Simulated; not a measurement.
A plane-wave DFT run (scalar-relativistic PAW potentials unless the input names others): input and command.

```yaml
crystal:
  lattice:
    - [3.25137456, 0.0, 0.0]
    - [0.0, 3.25137456, 0.0]
    - [0.0, 0.0, 3.25137456]
  atoms:
    - { symbol: Zr, position: [0.5, 0.5, 0.5], spin: 2.0 }
    - { symbol: Ir, position: [0.0, 0.0, 0.0] }
basis:
  ecutwfc: 420
kpoints:
  mp_grid: { grid: [12, 12, 12] }
hamiltonian:
  xc: pbe
scf:
  occupations: { method: gaussian, width: 0.1 }
  max_iter: 50
output:
  forces: true
  eigenvalues: true
  stress: true
```

```bash
dft run input.yaml --threads 1 --pin off --max-ram 1331MiB --backend cpu --events-out ev --progress --plain --runs-dir out
```

**Question.** What is wrong with this input?

**Answer.** The program refuses it, because of a moment without spin polarisation (crystal.atoms[0].spin: not typed → 2.0). Without that key it is accepted.

Abridged log:
```
Error: inconsistent input (magnetization.spin_polarized): false but per-atom `spin:`, `per_species`, `initial_magnetization`, `magnetic_field`, or `spin_locking` is set
```